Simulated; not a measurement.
# Energy ranking of YGe₂ structures

Computed with DFT PBE, scalar-relativistic, plane waves, PAW. Settings: cutoff 420 eV, Γ-centred meshes no coarser than 0.19 Å⁻¹ for metals and 0.3 Å⁻¹ for insulators (2π included), Gaussian smearing.

All energies are static (0 K, no zero-point motion). Larger cells and other orderings weren't all tried, so the list isn't exhaustive. The k mesh leaves about 4 meV/atom of noise in metals. No run is spin-polarised.

| # | started from | space group | atoms | V (Å³/atom) | ΔE (meV/atom) | gap on mesh (eV) |
| --- | --- | --- | --- | --- | --- | --- |
| 1 | database cell | I4_1/amd (No. 141) | 6 | 22.1 | 0 | 0.00 |
| 2 | Cu2Sb type | P4/nmm (No. 129) | 6 | 22.0 | 103 | 0.00 |
| 3 | CaCl2 type, changed | Immm (No. 71) | 3 | 25.9 | 301 | 0.00 |

The lowest structure: Space group I4_1/amd (No. 141), tetragonal, a = 3.982 Å, c = 16.692 Å. Y is coordinated by 8 Ge at 3.10 Å, 4 Ge at 3.50 Å and 4 Y at 3.98 Å; Ge has 3 Ge at 2.54–2.60 Å. Its energy against the elements is -0.54 eV/atom. The zero of energy is the lowest elemental structures computed at the same level; no fitted shifts are applied.

```xyz
6
Lattice="-1.9912 1.9912 8.3459 1.9912 -1.9912 8.3459 1.9912 1.9912 -8.3459" Properties=species:S:1:pos:R:3 pbc="T T T"
Y     0.0000    0.0000    8.3459
Y     1.9912    0.0000    4.1730
Ge    0.0000    1.9912    5.4722
Ge    0.0000    0.0000    1.2992
Ge    0.0000    1.9912    2.8737
Ge    0.0000    0.0000   15.3926
```

The second: Space group P4/nmm (No. 129), tetragonal, a = 4.092 Å, c = 7.868 Å. Around Y lie 5 Ge at 2.89–2.96 Å and 4 Ge at 3.22 Å; around Ge on Wyckoff site a (2 atoms of the primitive cell) lie 4 Ge at 2.89 Å, 4 Ge at 3.18 Å and 4 Y at 3.22 Å; Ge on Wyckoff site c (2 atoms of the primitive cell) is coordinated by 5 Y at 2.89–2.96 Å and 4 Ge at 3.18 Å.

Timing: 7 of the runs behind this (inputs of 2 to 6 atoms) needed 1.4 s to 5.1 min of wall time each (median 32 s), on one thread of various Arm Neoverse and Intel Xeon processors (where recorded). Launch command of the longest: `dft run input.yaml --threads 1 --pin off --max-ram 2560MiB --backend cpu --events-out ev --progress --plain --runs-dir out`. Some hosts were shared, and the program was a development build.
